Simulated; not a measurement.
Magnetic orders of YCr₂Si₂C

The calculation used DFT PBE, scalar-relativistic, plane waves, PAW.

```
Y Cr Si C
1.0
     3.96542    0.00000    0.00000
     0.00000    3.96542    0.00000
     0.00000    0.00000    5.25687
Y Cr Si C
1 2 2 1
Direct
  0.00000 0.00000 0.50000
  0.00000 0.50000 0.00000
  0.50000 0.00000 0.00000
  0.50000 0.50000 0.27101
  0.50000 0.50000 0.72899
  0.00000 0.00000 0.00000
```

```
plane-wave cutoff                               : 420 eV
Γ-centred k-mesh                                : 10×10×8
occupation rule                                 : Gaussian smearing, 0.1 eV
list of starting moments (μB, in atom order)    : 0 3 3 0 0 0
check for lower electronic states after the SCF : off
```

Each order was relaxed in cell and atoms. Site moments are spin moments in atom-centred spheres that scale with the neighbour distance. The states are those that the runs reached from these starts; a lower one can exist. No antiferromagnetic start is among these.

Question: Order the starts by the energy of the state that they reach, lowest first.
A. ferromagnetic
B. no spin

Answer: A (0.00 meV/atom), B (4.84 meV/atom).

```json
{"start": "no spin", "ends": "non-magnetic", "energy above lowest (meV/atom)": "4.84", "site moments (μB)": "none over 0.05", "gap on mesh (eV)": "metal", "volume (Å³/atom)": "13.63"}
{"start": "ferromagnetic", "ends": "ferromagnetic", "energy above lowest (meV/atom)": "0.00", "site moments (μB)": "Cr +0.65 (×2), C -0.08", "gap on mesh (eV)": "metal", "volume (Å³/atom)": "13.71"}
```

Cost: 2 runs of about 5.4 core-minutes in all, on Arm Neoverse V1 (shared hosts).